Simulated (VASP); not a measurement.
# InP (P6_3mc) in VASP: Born charges and dielectric tensor with LDA

Aim: the Born charges and dielectric tensor of InP with LDA.

Program: VASP 6.6.1. These are calculated values, not measurements. Logs are shortened: lines on timing, memory, paths and dates and some standing lists are left out, and cuts for length are marked.

## Step 1: The crystal as given

The structure is hexagonal, space group P6_3mc (No. 186). Conventional cell: a = 4.168 Å, b = 4.168 Å, c = 6.840 Å, α = 90.00°, β = 90.00°, γ = 120.00°. In (site symmetry 3m) is surrounded by 4 P at 2.55 to 2.56 Å. P (site symmetry 3m) has 4 In at 2.55 to 2.56 Å as nearest neighbours.

Measurements of this composition are mostly on another form, of space group No. 216.

## Step 2: Born charges and dielectric tensor, LDA

Input file INCAR:

```
SYSTEM = InP
ALGO     = Normal         ! electronic algorithm
EDIFF    = 1E-8           ! SCF threshold, eV
ENCUT    = 600            ! plane-wave cutoff, eV
GGA      = CA             ! functional
IBRION   = 8              ! ionic algorithm
ISIF     = 2              ! what is computed and relaxed
ISMEAR   = 0              ! smearing method
LASPH    = .True.         ! aspherical terms in the spheres
LCHARG   = .False.        ! write CHGCAR
LEPSILON = .True.         ! dielectric tensor by DFPT
LREAL    = .False.        ! projectors in reciprocal space
LWAVE    = .False.        ! write WAVECAR
NELM     = 100            ! most SCF steps
NSW      = 1              ! ionic steps
PREC     = Accurate       ! precision mode
SIGMA    = 0.02           ! smearing width, eV
```

Input file KPOINTS:

```
k-points
0
Gamma
  12 12 6
  0 0 0
```

Input file POSCAR:

```
InP
1.0
    4.1681106500      0.0000000000      0.0000000000
   -2.0840553300      3.6096897100      0.0000000000
    0.0000000000      0.0000000000      6.8399900700
In P
2 2
Direct
    0.6666666700      0.3333333300      0.5001962500
    0.3333333300      0.6666666700      0.0001962500
    0.6666666700      0.3333333300      0.8748047500
    0.3333333300      0.6666666700      0.3748047500
```

Potentials or basis: VASP PAW LDA potentials, release 64 (In_d, P).

The run is started by

```bash
> cat potpaw_LDA.64/In_d/POTCAR potpaw_LDA.64/P/POTCAR > POTCAR
> mpirun -np 1 vasp_std > vasp.out
```

OUTCAR:

```text
SYSTEM = InP
   EDIFF = 1E-8
   ENCUT = 600
   GGA = CA
   IBRION = 8
   ISIF = 2
   ISMEAR = 0
   LASPH = .True.
   LEPSILON = .True.
   LREAL = .False.
   NELM = 100
   NSW = 1
   PREC = Accurate

 ion  position               nearest neighbor table
   1  0.667  0.333  0.500-   4 2.55   4 2.55   4 2.55   3 2.56
   2  0.333  0.667  0.000-   3 2.55   3 2.55   3 2.55   4 2.56
   3  0.667  0.333  0.875-   2 2.55   2 2.55   2 2.55   1 2.56
   4  0.333  0.667  0.375-   1 2.55   1 2.55   1 2.55   2 2.56

  LATTYP: Found a hexagonal cell.
 ALAT       =     4.1681106500
 C/A-ratio  =     1.6410289084

  Lattice vectors:

 A1 = (   4.1681106500,   0.0000000000,   0.0000000000)
 A2 = (  -2.0840553300,   3.6096897100,   0.0000000000)
 A3 = (   0.0000000000,   0.0000000000,   6.8399900700)

Analysis of symmetry for initial positions (statically):
=====================================================================
 Subroutine PRICEL returns:
 Original cell was already a primitive cell.

 Routine SETGRP: Setting up the symmetry group for a
 hexagonal supercell.

 Subroutine GETGRP returns: Found 12 space group operations
 (whereof  6 operations were pure point group operations)
 out of a pool of 24 trial point group operations.

The static configuration has the point symmetry C_3v.
 The point group associated with its full space group is C_6v.

Analysis of symmetry for dynamics (positions and initial velocities):
=====================================================================
 Subroutine PRICEL returns:
 Original cell was already a primitive cell.

 Routine SETGRP: Setting up the symmetry group for a
 hexagonal supercell.

 Subroutine GETGRP returns: Found 12 space group operations
 (whereof  6 operations were pure point group operations)
 out of a pool of 24 trial point group operations.

The dynamic configuration has the point symmetry C_3v.
 The point group associated with its full space group is C_6v.

 Subroutine INISYM returns: Found 12 space group operations
 (whereof  6 operations are pure point group operations),
 and found     1 'primitive' translations

----------------------------------------------------------------------------------------

                                     Primitive cell

  volume of cell :     102.9117

  direct lattice vectors                    reciprocal lattice vectors
     4.168110650  0.000000000  0.000000000     0.239916855  0.138516061  0.000000000
    -2.084055330  3.609689710  0.000000000     0.000000000  0.277032122  0.000000000
     0.000000000  0.000000000  6.839990070     0.000000000  0.000000000  0.146199043

  length of vectors
     4.168110650  4.168110654  6.839990070     0.277032122  0.277032122  0.146199043

  position of ions in fractional coordinates (direct lattice)
     0.666666670  0.333333330  0.500196250
     0.333333330  0.666666670  0.000196250
     0.666666670  0.333333330  0.874804750
     0.333333330  0.666666670  0.374804750

  ion indices of the primitive-cell ions
   primitive index   ion index
                 1           1
                 2           2
                 3           3
                 4           4

----------------------------------------------------------------------------------------

 KPOINTS: k-points

Automatic generation of k-mesh.
 Grid dimensions read from file:
 generate k-points for:   12   12    6

 Generating k-lattice:

[... 761 lines left out ...]

--------------------------------------- Ionic step        2  -------------------------------------------

------------------------ aborting loop because EDIFF is reached ----------------------------------------

--------------------------------------- Ionic step        3  -------------------------------------------

------------------------ aborting loop because EDIFF is reached ----------------------------------------

 PIEZOELECTRIC TENSOR FIELD DIRECTION 3  (e Angst)
 -----------------------------------------------------------------------------
     2.77312 -0.00000 -0.00000           (  0.04580 -0.00000  0.00000)
    -0.00000  2.77312  0.00000           ( -0.00000  0.04580  0.00000)
    -0.00000  0.00000 -6.02878           (  0.00000  0.00000 -0.08885)

 PIEZOELECTRIC TENSOR FIELD DIRECTION 3  (C/m^2)
 -----------------------------------------------------------------------------
     0.43173 -0.00000 -0.00000
    -0.00000  0.43173  0.00000
    -0.00000  0.00000 -0.93859

[... ionic steps 4 to 9 ...]

--------------------------------------- Ionic step       10  -------------------------------------------

------------------------ aborting loop because EDIFF is reached ----------------------------------------

[... ionic steps 11 to 11 ...]

--------------------------------------- Ionic step       12  -------------------------------------------

 Free energy of the ion-electron system (eV)
  ---------------------------------------------------
  ---------------------------------------------------
  free energy    TOTEN  =        -0.05839900 eV

  energy without entropy =       -0.05839900

------------------------ aborting loop because EDIFF is reached ----------------------------------------

 INTERNAL STRAIN TENSOR  FOR ION    3  DIRECTION 3   (eV/Angst):
 -----------------------------------------------------------------------------
     4.06948 -0.00000 -0.00000
    -0.00000  4.06948 -0.00000
    -0.00000  0.00000 -7.46173

 MACROSCOPIC STATIC DIELECTRIC TENSOR (including local field effects in DFT)
 ------------------------------------------------------
          14.714940    -0.000000     0.000000
          -0.000000    14.714940     0.000000
           0.000000     0.000000    13.690012
 ------------------------------------------------------

 PIEZOELECTRIC TENSOR (including local field effects)  for field in x, y, z        (e  Angst)
          XX          YY          ZZ          XY          YZ          ZX
  --------------------------------------------------------------------------------
  x     0.00000     0.00000     0.00000    -0.00000    -0.00000     2.95181
  y     0.00000     0.00000     0.00000     0.00000     2.95179    -0.00000
  z     2.77312     2.77312    -6.02878    -0.00000     0.00000     0.00000

 PIEZOELECTRIC TENSOR (including local field effects)  for field in x, y, z        (C/m^2)
          XX          YY          ZZ          XY          YZ          ZX
  --------------------------------------------------------------------------------
  x     0.00000     0.00000     0.00000    -0.00000    -0.00000     0.45955
  y     0.00000     0.00000     0.00000     0.00000     0.45955    -0.00000
  z     0.43173     0.43173    -0.93859    -0.00000     0.00000     0.00000

 BORN EFFECTIVE CHARGES (including local field effects) (in |e|, cummulative output)
 ---------------------------------------------------------------------------------
 ion    1
    1     2.39064    -0.00000     0.00000
    2    -0.00000     2.39064     0.00000
    3    -0.00000     0.00000     2.62404
 ion    2
    1     2.39064    -0.00000     0.00000
    2    -0.00000     2.39064     0.00000
    3     0.00000     0.00000     2.62404
 ion    3
    1    -2.39064     0.00000     0.00000
    2     0.00000    -2.39064     0.00000
    3     0.00000     0.00000    -2.62404
 ion    4
    1    -2.39064     0.00000     0.00000
    2     0.00000    -2.39064     0.00000
    3     0.00000     0.00000    -2.62404

 INTERNAL STRAIN TENSOR FOR ION    4 for displacements in x,y,z  (eV/Angst):
          X           Y           Z          XY          YZ          ZX
  --------------------------------------------------------------------------------
  x     0.00000    -0.00000    -0.00000    -6.54122    -0.00000     4.45324
  y    -6.54122     6.54122     0.00000    -0.00000     3.89465    -0.00000
  z     4.06948     4.06948    -7.46173    -0.00000     0.00000     0.00000

 SECOND DERIVATIVES (NOT SYMMETRIZED)
 ------------------------------------
               1X          1Y          1Z          2X          2Y          2Z          3X          3Y          3Z          4X          4Y          4Z
  1X    -7.325604    0.000000    0.000000   -0.264371    0.000000   -0.000000    0.484897   -0.000000   -0.000000    7.105078   -0.000000   -0.000000
  1Y     0.000000   -7.325604    0.000000    0.000000   -0.264371    0.000000   -0.000000    0.484897    0.000000   -0.000000    7.105078    0.000000
  1Z    -0.000000    0.000000   -9.091208    0.000000    0.000000    1.813231    0.000000    0.000000    4.549726    0.000000    0.000000    2.728251
  2X    -0.264371    0.000000    0.000000   -7.325604    0.000000    0.000000    7.105078   -0.000000    0.000000    0.484897   -0.000000    0.000000
  2Y     0.000000   -0.264371    0.000000    0.000000   -7.325604    0.000000   -0.000000    7.105078    0.000000   -0.000000    0.484897    0.000000
  2Z     0.000000    0.000000    1.813231    0.000000   -0.000000   -9.091208    0.000000   -0.000000    2.728251   -0.000000    0.000000    4.549726
  3X     0.481687   -0.000000    0.000000    7.099954   -0.000000    0.000000   -7.728821    0.000000    0.000000    0.147180   -0.000000    0.000000
  3Y    -0.000000    0.481687    0.000000   -0.000000    7.099954    0.000000    0.000000   -7.728821    0.000000   -0.000000    0.147180    0.000000
  3Z     0.000000    0.000000    4.554490    0.000000    0.000000    2.748851    0.000000    0.000000   -9.344564   -0.000000   -0.000000    2.041223
  4X     7.099954   -0.000000    0.000000    0.481687   -0.000000    0.000000    0.147180   -0.000000    0.000000   -7.728821    0.000000    0.000000
  4Y    -0.000000    7.099954    0.000000   -0.000000    0.481687    0.000000   -0.000000    0.147180    0.000000    0.000000   -7.728821    0.000000
  4Z    -0.000000    0.000000    2.748851    0.000000    0.000000    4.554490    0.000000    0.000000    2.041223    0.000000    0.000000   -9.344564

 Eigenvectors and eigenvalues of the dynamical matrix
 ----------------------------------------------------

   1 f  =    9.521475 THz    59.825190 2PiTHz  317.602209 cm-1    39.377638 meV
             X         Y         Z           dx          dy          dz
      2.084055  1.203230  3.421337     0.000000    0.000000    0.077450
     -0.000000  2.406460  0.001342     0.000000    0.000000   -0.077450
      2.084055  1.203230  5.983656    -0.000000   -0.000000   -0.702852
     -0.000000  2.406460  2.563661    -0.000000   -0.000000    0.702852
[... 71 lines left out ...]
  12 f/i=    0.006078 THz     0.038190 2PiTHz    0.202747 cm-1     0.025137 meV
             X         Y         Z           dx          dy          dz
      2.084055  1.203230  3.421337    -0.000000   -0.000000   -0.627746
     -0.000000  2.406460  0.001342    -0.000000   -0.000000   -0.627746
      2.084055  1.203230  5.983656    -0.000000   -0.000000   -0.325476
     -0.000000  2.406460  2.563661    -0.000000   -0.000000   -0.325476

--------------------------------------------------------------------------------------------------------

 MACROSCOPIC STATIC DIELECTRIC TENSOR IONIC CONTRIBUTION
 ------------------------------------------------------
           2.649463    -0.000000     0.000000
          -0.000000     2.649463     0.000000
           0.000000     0.000000     3.321286
 ------------------------------------------------------

 ELASTIC MODULI CONTR FROM IONIC RELAXATION (kBar)
 Direction    XX          YY          ZZ          XY          YZ          ZX
 --------------------------------------------------------------------------------
 XX        -240.7541    100.1248    128.8934      0.0000     -0.0000     -0.0000
 YY         100.1248   -240.7541    128.8934      0.0000      0.0000      0.0000
 ZZ         128.8934    128.8934   -236.2737     -0.0000      0.0000      0.0000
 XY           0.0000      0.0000     -0.0000   -170.4395     -0.0000     -0.0000
 YZ          -0.0000      0.0000      0.0000     -0.0000    -61.5531      0.0000
 ZX          -0.0000      0.0000      0.0000      0.0000      0.0000    -80.4937
 --------------------------------------------------------------------------------

 PIEZOELECTRIC TENSOR IONIC CONTR  for field in x, y, z        (C/m^2)
          XX          YY          ZZ          XY          YZ          ZX
  --------------------------------------------------------------------------------
  x    -0.00000     0.00000     0.00000     0.00000     0.00000    -0.43454
  y    -0.00000     0.00000     0.00000    -0.00000    -0.37999     0.00000
  z    -0.45472    -0.45472     0.83355     0.00000    -0.00000    -0.00000
```

Wall time 1.6 h (1 thread of Intel Xeon Platinum 8488C (Sapphire Rapids), shared host); peak memory 2.3 GiB.

What came out:

```
Band gap on the k mesh                                  : 0.45 eV, direct
Electronic dielectric tensor (diagonal)                 : 14.71, 14.71, 13.69
Born charges (mean of the diagonal)                     : In +2.47; P -2.47 e
Highest phonon frequency at Γ, LO-TO splitting left out : 318 cm⁻¹
```

Levels at points of the mesh, in eV from the valence-band top:
| k point | band 16 | band 17 | band 18 | band 19 | band 20 | band 21 |
| --- | --- | --- | --- | --- | --- | --- |
| (0.00, 0.00, 0.00) | -0.11 | 0.00 | 0.00 | 0.45 | 1.02 | 3.82 |
| (0.50, 0.00, 0.00) | -2.31 | -1.96 | -1.00 | 1.70 | 2.36 | 3.55 |
| (0.00, 0.00, 0.50) | -0.56 | -0.56 | -0.56 | 1.59 | 1.59 | 4.43 |
| (0.50, 0.00, 0.50) | -1.81 | -1.75 | -1.75 | 1.59 | 1.59 | 3.18 |

Phonon frequencies in cm⁻¹ (negative: imaginary):
| q point | frequencies |
| --- | --- |
| (0.000, 0.000, 0.000) | 0 0 0 54 54 158 285 288 288 291 291 318 |

Electronic dielectric tensor:
```
14.71  0.00  0.00
 0.00 14.71  0.00
 0.00  0.00 13.69
```

Born effective charge tensors (e):
atom 1, In
```
2.39 0.00 0.00
0.00 2.39 0.00
0.00 0.00 2.62
```
atom 2, In
```
2.39 0.00 0.00
0.00 2.39 0.00
0.00 0.00 2.62
```
atom 3, P
```
-2.39  0.00  0.00
 0.00 -2.39  0.00
 0.00  0.00 -2.62
```
atom 4, P
```
-2.39  0.00  0.00
 0.00 -2.39  0.00
 0.00  0.00 -2.62
```

Caveat: the gap is small at this level, which inflates the dielectric constant; spin-orbit coupling is left out, which moves the levels of the heavy elements. Expect the measured gap to be larger: semilocal functionals such as LDA lack the derivative discontinuity.
